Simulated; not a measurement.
**CoH under pressure**

Computed with an electronic-structure code, DFT PBE, scalar-relativistic, plane waves, PAW. Settings: 420 eV cutoff, 20×20×20 k-mesh, Gaussian smearing of 0.10 eV, collinear spin.

Reference structure (relaxed):

```xyz
2
Lattice="0.0000 1.8508 1.8508 1.8508 0.0000 1.8508 1.8508 1.8508 0.0000" Properties=species:S:1:pos:R:3 pbc="T T T"
Co    0.0000    0.0000    0.0000
H     1.8508    1.8508    1.8508
```

Cell and atoms are relaxed at each pressure within the symmetry of the start, at zero temperature, so transitions that lower the symmetry aren't seen. The k-mesh given is that at zero pressure and may differ at others. a, b and c are the lengths of the cell vectors above. ΔH is E + PV over the energy at zero pressure.

| P (GPa) | V (Å³/atom) | V/V0 | a (Å) | b (Å) | c (Å) | ΔH (eV/atom) | moment (μB/cell) |
| --- | --- | --- | --- | --- | --- | --- | --- |
| -1 | 6.37 | 1.005 | 2.622 | 2.622 | 2.622 | -0.040 | 1.20 |
| 0 | 6.34 | 1.000 | 2.618 | 2.618 | 2.618 | 0.000 | 1.19 |
| 1 | 6.31 | 0.996 | 2.614 | 2.614 | 2.614 | 0.039 | 1.19 |
| 4 | 6.23 | 0.982 | 2.602 | 2.602 | 2.602 | 0.157 | 1.17 |
| 12 | ? | ? | ? | ? | ? | ? | ? |
| 25 | ? | ? | ? | ? | ? | ? | ? |
| 50 | 5.38 | 0.848 | 2.478 | 2.478 | 2.478 | 1.807 | 1.00 |
| 90 | 4.96 | 0.783 | 2.412 | 2.412 | 2.412 | 3.095 | 0.95 |

Problem. What stands in the row for 12 GPa?

Solution. V 6.03 Å³/atom; V/V0 0.951; a 2.574 Å; b 2.574 Å; c 2.574 Å; ΔH 0.463 eV/atom; moment 1.14 μB/cell.

Problem. What stands in the row for 25 GPa?

Solution. V 5.76 Å³/atom; V/V0 0.908; a 2.535 Å; b 2.535 Å; c 2.535 Å; ΔH 0.940 eV/atom; moment 1.08 μB/cell.

Cost: 8 of the runs behind this (inputs of 2 atoms) took 20 to 38 s of wall time each (median 34 s), on one thread (processor not recorded). For example: PBE cell relaxation, 38 s. The program was a development build.
